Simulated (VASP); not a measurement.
# HgI (I4/mmm) in VASP: single point with r2SCAN

Aim: the single point of HgI with r2SCAN.

All numbers are computed with VASP 6.6.1; they aren't measurements. Logs are shortened: lines on timing, memory, paths and dates and some standing lists are left out, and cuts for length are marked.

### Step 1. The structure

Symmetry: I4/mmm, No. 139, tetragonal system. Conventional cell: a = 4.863 Å, b = 4.863 Å, c = 11.475 Å, α = 90.00°, β = 90.00°, γ = 90.00°. Hg (site symmetry 4mm) is surrounded by 1 Hg at 2.41 Å. I (site symmetry 4mm) is surrounded by 1 Hg at 2.87 Å.

### Step 2. Single point, r2SCAN

POSCAR

```
HgI
1.0
   -2.4314635800      2.4314635800      5.7376610100
    2.4314635800     -2.4314635800      5.7376610100
    2.4314635800      2.4314635800     -5.7376610100
Hg I
2 2
Direct
    0.1050000000      0.1050000000      0.0000000000
    0.8950000000      0.8950000000      0.0000000000
    0.3550000000      0.3550000000      0.0000000000
    0.6450000000      0.6450000000      0.0000000000
```

INCAR.step1

```
SYSTEM = HgI
PREC = Accurate ; ENCUT = 520
ISMEAR = -5 ; SIGMA = 0.1
LREAL = .False. ; LASPH = .True.
NELM = 100 ; NBANDS = 27
GGA = PE ; ALGO = Normal
EDIFF = 1E-4 ; LWAVE = .True.
LCHARG = .False.
```

INCAR.step2

```
SYSTEM = HgI
PREC = Accurate ; ENCUT = 520
EDIFF = 1E-6 ; ISMEAR = -5
SIGMA = 0.1 ; LREAL = .False.
LASPH = .True. ; NELM = 100
ALGO = Normal ; ISIF = 2
LWAVE = .False. ; LCHARG = .False.
METAGGA = R2SCAN ; LMIXTAU = .True.
NBANDS = 27 ; ISTART = 1
```

KPOINTS

```
Automatic mesh
0
Gamma
  7 7 7
  0 0 0
```

Potentials or basis: VASP PAW PBE potentials, release 64 (Hg, I).

Started as:

```
$ cat potpaw_PBE.64/Hg/POTCAR potpaw_PBE.64/I/POTCAR > POTCAR
$ cp INCAR.step1 INCAR
$ mpirun -np 1 vasp_std > vasp.out
$ cp INCAR.step2 INCAR
$ mpirun -np 1 vasp_std > vasp.out
```

OUTCAR:

```text
SYSTEM = HgI
   PREC = Accurate
   ENCUT = 520
   EDIFF = 1E-6
   ISMEAR = -5
   LREAL = .False.
   LASPH = .True.
   NELM = 100
   ISIF = 2
   METAGGA = R2SCAN
   ISTART = 1

 ion  position               nearest neighbor table
   1  0.105  0.105  0.000-   2 2.41   3 2.87   4 3.47   4 3.47   4 3.47   4 3.47
   2  0.895  0.895  0.000-   1 2.41   4 2.87   3 3.47   3 3.47   3 3.47   3 3.47
   3  0.355  0.355  0.000-   1 2.87   4 3.33   2 3.47   2 3.47   2 3.47   2 3.47
   4  0.645  0.645  0.000-   2 2.87   3 3.33   1 3.47   1 3.47   1 3.47   1 3.47

  LATTYP: Found a body centered tetragonal cell.
 ALAT       =     4.8629271600
 C/A-ratio  =     2.3597560980

  Lattice vectors:

 A1 = (  -2.4314635800,   2.4314635800,   5.7376610100)
 A2 = (   2.4314635800,  -2.4314635800,   5.7376610100)
 A3 = (   2.4314635800,   2.4314635800,  -5.7376610100)

Analysis of symmetry for initial positions (statically):
=====================================================================
 Subroutine PRICEL returns:
 Original cell was already a primitive cell.

 Routine SETGRP: Setting up the symmetry group for a
 body centered tetragonal supercell.

 Subroutine GETGRP returns: Found 16 space group operations
 (whereof 16 operations were pure point group operations)
 out of a pool of 16 trial point group operations.

The static configuration has the point symmetry D_4h.

Analysis of symmetry for dynamics (positions and initial velocities):
=====================================================================
 Subroutine PRICEL returns:
 Original cell was already a primitive cell.

 Routine SETGRP: Setting up the symmetry group for a
 body centered tetragonal supercell.

 Subroutine GETGRP returns: Found 16 space group operations
 (whereof 16 operations were pure point group operations)
 out of a pool of 16 trial point group operations.

The dynamic configuration has the point symmetry D_4h.

 Subroutine INISYM returns: Found 16 space group operations
 (whereof 16 operations are pure point group operations),
 and found     1 'primitive' translations

----------------------------------------------------------------------------------------

                                     Primitive cell

  volume of cell :     135.6846

  direct lattice vectors                    reciprocal lattice vectors
    -2.431463580  2.431463580  5.737661010     0.000000000  0.205637462  0.087143524
     2.431463580 -2.431463580  5.737661010     0.205637462  0.000000000  0.087143524
     2.431463580  2.431463580 -5.737661010     0.205637462  0.205637462  0.000000000

  length of vectors
     6.689154218  6.689154218  6.689154218     0.223340009  0.223340009  0.290815288

  position of ions in fractional coordinates (direct lattice)
     0.105000000  0.105000000  0.000000000
     0.895000000  0.895000000  0.000000000
     0.355000000  0.355000000  0.000000000
     0.645000000  0.645000000  0.000000000

  ion indices of the primitive-cell ions
   primitive index   ion index
                 1           1
                 2           2
                 3           3
                 4           4

----------------------------------------------------------------------------------------

 KPOINTS: Automatic mesh

Automatic generation of k-mesh.
 Grid dimensions read from file:
 generate k-points for:    7    7    7

 Generating k-lattice:

  Cartesian coordinates                     Fractional coordinates (reciprocal lattice)
     0.000000000  0.029376780  0.012449075     0.142857143  0.000000000  0.000000000
     0.029376780  0.000000000  0.012449075     0.000000000  0.142857143  0.000000000
     0.029376780  0.029376780  0.000000000     0.000000000  0.000000000  0.142857143

  Length of vectors
     0.031905716  0.031905716  0.041545041

  Shift w.r.t. Gamma in fractional coordinates (k-lattice)
     0.000000000  0.000000000  0.000000000

 TETIRR: Found    443 inequivalent tetrahedra from     2058

 Subroutine IBZKPT returns following result:
 ===========================================

 Found     40 irreducible k-points:

 Following reciprocal coordinates:
            Coordinates               Weight
  0.000000  0.000000  0.000000      1.000000
  0.142857  0.000000 -0.000000      8.000000
  0.285714  0.000000  0.000000      8.000000
  0.428571  0.000000  0.000000      8.000000
  0.142857  0.142857 -0.000000      8.000000
  0.285714  0.142857 -0.000000     16.000000
[... 16 lines left out ...]
 -0.142857  0.285714  0.142857      8.000000
 -0.428571  0.428571  0.142857      8.000000
 [... further k-points ...]
   k-points           NKPTS =     40   k-points in BZ     NKDIM =     40   number of bands    NBANDS=     27
   number of dos      NEDOS =    301   number of ions     NIONS =      4
   total plane-waves  NPLWV = 125000
   dimension x,y,z NGX =    50 NGY =   50 NGZ =   50
   dimension x,y,z NGXF=   100 NGYF=  100 NGZF=  100
   ions per type =               2   2
   NGX,Y,Z   is equivalent  to a cutoff of  12.43, 12.43, 12.43 a.u.
   NGXF,Y,Z  is equivalent  to a cutoff of  24.85, 24.85, 24.85 a.u.
 SYSTEM =  HgI
   PREC   = accura    normal or accurate (medium, high low for compatibility)
   ISTART =      1    job   : 0-new  1-cont  2-samecut
   ICHARG =      0    charge: 1-file 2-atom 10-const
   ISPIN  =      1    spin polarized calculation?
   LNONCOLLINEAR =      F non collinear calculations
   LSORBIT =      F    spin-orbit coupling
   LASPH  =      T    aspherical Exc in radial PAW
   ENCUT  =  520.0 eV  38.22 Ry    6.18 a.u.  12.44 12.44 12.44*2*pi/ulx,y,z
   NELM   =    100;   NELMIN=  2; NELMDL=  0     # of ELM steps
   EDIFF  = 0.1E-05   stopping-criterion for ELM
   LREAL  =      F    real-space projection
   EDIFFG = 0.1E-04   stopping-criterion for IOM
   NSW    =      0    number of steps for IOM
   IBRION =     -1    ionic relax: 0-MD 1-quasi-New 2-CG
   NFREE  =      0    steps in history (QN), initial steepest desc. (CG)
   ISIF   =      2    stress and relaxation
   ISYM   =      2    0-nonsym 1-usesym 2-fastsym
   POTIM  = 0.5000    time-step for ionic-motion
   TEBEG  =    0.0;   TEEND  =   0.0 temperature during run
   PSTRESS=    0.0 pullay stress
   NELECT =      38.0000    total number of electrons
   NUPDOWN=      -1.0000    fix difference up-down
   EMIN   =  10.00;   EMAX   =-10.00  energy-range for DOS
   EFERMI =   0.00;   METHOD = LEGACY
   ISMEAR =    -5;   SIGMA  =   0.10  broadening in eV -4-tet -1-fermi 0-gaus
   EFERMI_NEDOS =   21; number of points for ismear=-14 and -15
   IALGO  =     38    algorithm
   IMIX   =      4    mixing-type and parameters
     AMIX     =   0.40;   BMIX     =  1.00
     AMIX_MAG =   1.60;   BMIX_MAG =  1.00
  volume/ion in A,a.u.               =      33.92       228.91
  Fermi-wavevector in a.u.,A,eV,Ry     =   1.071090  2.024066 15.609058  1.147233
  Thomas-Fermi vector in A             =   2.206820
   LORBIT       =      0    0 simple, 1 ext, 2 COOP (PROOUT), +10 PAW based schemes
   METAGGA = R2SCAN    functional components
   LHFCALC =     F    Hartree Fock is set to
   AEXX    =    0.0000 exact exchange contribution
   IVDW    =     0    specifies the selected vdW correction
   LEPSILON=     F    determine dielectric tensor
   LRPA    =     F    only Hartree local field effects (RPA)
 non-spin polarized calculation
 Fermi weights with tetrahedron method with Bloechl corrections
  energy-cutoff  :      520.00
  volume of cell :      135.68
 maximum number of plane-waves:      3677
 NGX is ok and might be reduce to    50
   NGX = 25   NGY = 25   NGZ = 25

 number of electron      38.0000001 magnetization

 Free energy of the ion-electron system (eV)
  ---------------------------------------------------
  ext. energy  EPLUGINS =         0.00000000
  ---------------------------------------------------
  free energy    TOTEN  =      -148.62598879 eV

  energy without entropy =     -148.62598879  energy(sigma->0) =     -148.62598879

 E-fermi :   1.8379     XC(G=0):  -9.3932

 val. band max:        1.8038880702   @ k =  -0.2857   0.2857   0.2857
 cond. band min:       3.3330950775   @ k =  -0.2857  -0.2857   0.2857
 fundamental gap:      1.5292070073
 Fermi energy:         1.8379073009

 k-point     1 :       0.0000    0.0000    0.0000
  band No.  band energies     occupation
      1     -10.9415      2.00000
      2      -9.8561      2.00000
      3      -6.3544      2.00000
      4      -5.1356      2.00000
      5      -5.1356      2.00000
      6      -4.2537      2.00000
[... 19 lines left out ...]
     26      11.0581      0.00000
     27      11.0581      0.00000

 k-point     2 :       0.1429    0.0000   -0.0000
  band No.  band energies     occupation
      1     -10.8892      2.00000
      2      -9.8866      2.00000
      3      -6.3345      2.00000
      4      -5.1491      2.00000
      5      -5.1396      2.00000
      6      -4.2605      2.00000
[... 19 lines left out ...]
     26      10.3768      0.00000
     27      10.5944      0.00000

 k-point     3 :       0.2857    0.0000    0.0000
  band No.  band energies     occupation
      1     -10.7532      2.00000
      2      -9.9720      2.00000
      3      -6.2889      2.00000
      4      -5.1804      2.00000
      5      -5.1482      2.00000
      6      -4.3119      2.00000
[... 19 lines left out ...]
     26       9.9241      0.00000
     27      10.7547      0.00000

 k-point     4 :       0.4286    0.0000    0.0000
  band No.  band energies     occupation
      1     -10.6093      2.00000
      2     -10.0742      2.00000
      3      -6.2511      2.00000
      4      -5.2065      2.00000
      5      -5.1547      2.00000
      6      -4.3542      2.00000
[... 19 lines left out ...]
     26      10.9804      0.00000
     27      11.3254      0.00000

 k-point     5 :       0.1429    0.1429   -0.0000
  band No.  band energies     occupation
      1     -10.8158      2.00000
      2      -9.9487      2.00000
      3      -6.2916      2.00000
      4      -5.1623      2.00000
      5      -5.1485      2.00000
      6      -4.2776      2.00000
[... 19 lines left out ...]
     26       9.9578      0.00000
     27      11.0532      0.00000

 k-point     6 :       0.2857    0.1429   -0.0000
  band No.  band energies     occupation
      1     -10.6787      2.00000
      2     -10.0398      2.00000
      3      -6.2543      2.00000
      4      -5.1864      2.00000
      5      -5.1596      2.00000
      6      -4.3105      2.00000
[... 444 lines left out ...]
      1     -10.5718      2.00000
      2     -10.0342      2.00000
      3      -6.2870      2.00000
      4      -5.2035      2.00000
      5      -5.1646      2.00000
      6      -4.1837      2.00000
[... 19 lines left out ...]
     26      10.0101      0.00000
     27      11.3169      0.00000

 k-point    22 :      -0.2857    0.2857    0.1429
  band No.  band energies     occupation
      1     -10.6592      2.00000
      2      -9.9890      2.00000
      3      -6.3464      2.00000
      4      -5.2010      2.00000
      5      -5.1527      2.00000
      6      -4.3223      2.00000
[... 19 lines left out ...]
     26       9.8441      0.00000
     27      11.7371      0.00000

 k-point    23 :      -0.1429    0.2857    0.1429
  band No.  band energies     occupation
      1     -10.6632      2.00000
      2     -10.0026      2.00000
      3      -6.3280      2.00000
      4      -5.2001      2.00000
      5      -5.1522      2.00000
      6      -4.3487      2.00000
[... 19 lines left out ...]
     26      10.8072      0.00000
     27      11.3042      0.00000

 k-point    24 :      -0.4286    0.4286    0.1429
  band No.  band energies     occupation
      1     -10.5588      2.00000
      2     -10.0675      2.00000
      3      -6.3483      2.00000
      4      -5.2092      2.00000
      5      -5.1628      2.00000
      6      -4.2224      2.00000
[... 19 lines left out ...]
     26       9.6320      0.00000
     27      11.7856      0.00000

 [... further k-points ...]

------------------------ aborting loop because EDIFF is reached ----------------------------------------

  FORCE on cell =-STRESS in cart. coord.  units (eV):
  Direction    XX          YY          ZZ          XY          YZ          ZX
  --------------------------------------------------------------------------------------
  -------------------------------------------------------------------------------------
  Total        0.9075292      0.9075292      7.7242495      0.0000000     -0.0000000      0.0000000
  in kB       10.7161995     10.7161995     91.2087415      0.0000000     -0.0000000      0.0000000
  external PRESSURE =      37.5470469 kB  Pullay stress =       0.0000000 kB

 VOLUME and BASIS-vectors are now :
 -----------------------------------------------------------------------------
  energy-cutoff  :      520.00
  volume of cell :      135.68
      direct lattice vectors                 reciprocal lattice vectors
    -2.431463580  2.431463580  5.737661010     0.000000000  0.205637462  0.087143524
     2.431463580 -2.431463580  5.737661010     0.205637462  0.000000000  0.087143524
     2.431463580  2.431463580 -5.737661010     0.205637462  0.205637462  0.000000000

 POSITION                                       TOTAL-FORCE (eV/Angst)
 -----------------------------------------------------------------------------------
      0.00000      0.00000      1.20491        -0.000000     -0.000000      3.437808
      0.00000      0.00000     10.27041         0.000000      0.000000     -3.437808
      0.00000      0.00000      4.07374        -0.000000     -0.000000     -0.846249
      0.00000      0.00000      7.40158        -0.000000     -0.000000      0.846249
 -----------------------------------------------------------------------------------
    total drift:                               -0.000000     -0.000000      0.000000

  FREE ENERGIE OF THE ION-ELECTRON SYSTEM (eV)
  ---------------------------------------------------
  free  energy   TOTEN  =      -148.6259887865 eV

  energy  without entropy=     -148.6259887865  energy(sigma->0) =     -148.62598879
```

Wall time 12 min (1 thread of Intel Xeon Platinum 8488C (Sapphire Rapids), shared host); peak memory 0.43 GiB.

What came out:

```yaml
Free_energy: -148.6260 eV
Pressure: 3.8 GPa
Largest_force: 3.438 eV/Å
Band_gap_on_the_k_mesh: 1.53 eV, indirect (least direct gap 1.97 eV)
```

Forces in eV/Å, atoms in the order of the input:
```
Hg   0.000  0.000  3.438
Hg   0.000  0.000 -3.438
I    0.000  0.000 -0.846
I    0.000  0.000  0.846
```

Stress tensor (GPa, compression positive):
```
1.07 0.00 0.00
0.00 1.07 0.00
0.00 0.00 9.12
```

Caveat: the PAW data sets were made with another functional, which shifts forces and pressure a little; spin-orbit coupling is left out, which moves the levels of the heavy elements; an odd mesh through Γ misses points on the zone boundary, where band edges often lie.
